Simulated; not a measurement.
# SiO₂ — ¹⁷O NMR of the central transition

Cell: a Materials Project structure (computed, not necessarily an observed phase), ions relaxed with PBE at fixed cell.

```cif
data_SiO2
_symmetry_space_group_name_H-M 'R-3:H'
_symmetry_Int_Tables_number 148
_cell_length_a 12.4918
_cell_length_b 12.4918
_cell_length_c 7.1126
_cell_angle_alpha 90.000
_cell_angle_beta 90.000
_cell_angle_gamma 120.000
loop_
_atom_site_label
_atom_site_type_symbol
_atom_site_symmetry_multiplicity
_atom_site_Wyckoff_symbol
_atom_site_fract_x
_atom_site_fract_y
_atom_site_fract_z
Si Si 18 f 0.5863 0.6878 0.6254
O7 O 18 f 0.9561 0.6036 0.5843
O8 O 18 f 0.4386 0.1972 0.3989
```

One atom of each set is listed; the run and its k-mesh use a cell of 18 atoms with edges of 7.59, 7.59, 7.59 Å.

The numbers come from a DFT calculation (PBE, plane waves and PAW (field gradients read without the response of the frozen cores, which leaves them typically 4 to 6 % off), scalar-relativistic, 420 eV cutoff, Γ-centred 4×4×4 k-points, Fermi–Dirac smearing 0.02 eV).

¹⁷O has I = 5/2 and Q = -25.58 mb (Pyykkö 2018); at 21.1 T its Larmor frequency is ν₀ = 121.8 MHz. Only the quadrupole interaction is simulated: positions count from each site's isotropic chemical shift, and J coupling is left out, as are shift anisotropy and dipolar coupling, which fast spinning averages.

Question: What does the ¹⁷O spectrum (fast magic-angle spinning) show for each site?

Answer: 

| site | first shell | C_Q (MHz) | η | P_Q (MHz) | δ_QIS (ppm) | breadth (kHz) |
| --- | --- | --- | --- | --- | --- | --- |
| O7 | 2 Si at 1.62–1.63 Å, angle 146° | -6.16 | 0.17 | 6.19 | -15.5 | 4.23 |
| O8 | 2 Si at 1.62–1.63 Å, angle 144° | -6.08 | 0.22 | 6.13 | -15.2 | 4.20 |

δ_QIS = −(ν_Q²/30ν₀²)[I(I+1) − 3/4](1 + η²/3) × 10⁶ ppm with ν_Q = 3|C_Q|/[2I(2I−1)]; it falls as 1/B₀² in ppm, and the breadth as 1/B₀ in kHz.

At O7 and O8 V_zz runs parallel to the line that joins its two neighbours (within 1°) in each case.

The run behind this (18 atoms in its input) took 34 s on one thread of AMD EPYC 9R14 (Zen 4), with a peak memory of 0.69 GiB. Launch command: `dft run input.yaml --threads 1 --pin off --max-ram 3072MiB --backend cpu --events-out ev --progress --plain --runs-dir out`. The host was shared with other jobs. The program was a development build.
